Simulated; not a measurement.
The system is ThSi2.

```xyz
3
Lattice="3.9850 0.0000 0.0000 -1.9925 3.4511 0.0000 0.0000 0.0000 4.2200" Properties=species:S:1:pos:R:3 pbc="T T T"
Th    0.0000    0.0000    0.0000
Si    1.9925    1.1504    2.1100
Si    0.0000    2.3007    2.1100
```

```yaml
Program: an electronic-structure code
Task: relaxation of cell and atoms
Functional: PBE
Potentials_or_basis: built-in PAW
Cutoff: "420 eV (not typed: the program's choice for these potentials)"
k_mesh: 6 × 6 × 5
Occupations: fermi-dirac, width 0.05 eV
Spin: spin-orbit coupling, no magnetisation
```

At the start: volume 19.35 Å³/atom.

Task: Where does the relaxation end?

Result: It ends after 6 steps and the volume is 20.41 Å³/atom (+5.5 %); space group P6/mmm (No. 191, to 0.05 Å).

The path:
```
step  energy change (eV)  largest force (eV/Å)  volume (Å³)
   1              0.0000                0.0000        58.04
   2             -0.0937                0.0000        61.36
   3             -0.1245                0.0000        61.02
   4             -0.1250                0.0000        61.20
   5             -0.1250                0.0000        61.24
   6             -0.1259                0.0000        61.24
```

Final structure:
```xyz
3
Lattice="4.1537 0.0000 0.0000 -2.0768 3.5972 0.0000 0.0000 0.0000 4.0989" Properties=species:S:1:pos:R:3 pbc="T T T"
Th    0.0000    0.0000    0.0000
Si    2.0768    1.1991    2.0495
Si    0.0000    2.3981    2.0495
```

Caveat: the plane-wave basis is chosen anew once the cell has moved, so the energies of steps on either side of that aren't comparable.

Run time: the PBE cell relaxation with spin-orbit coupling behind this (3 atoms in its input) took 46 s on 2 threads of Arm Neoverse N1, with a peak memory of 0.52 GiB. Launch command: `dft run input.yaml --threads 2 --pin off --max-ram 5632MiB --backend cpu --events-out ev --progress --plain --runs-dir out`. The host was shared, and the program was a development build.
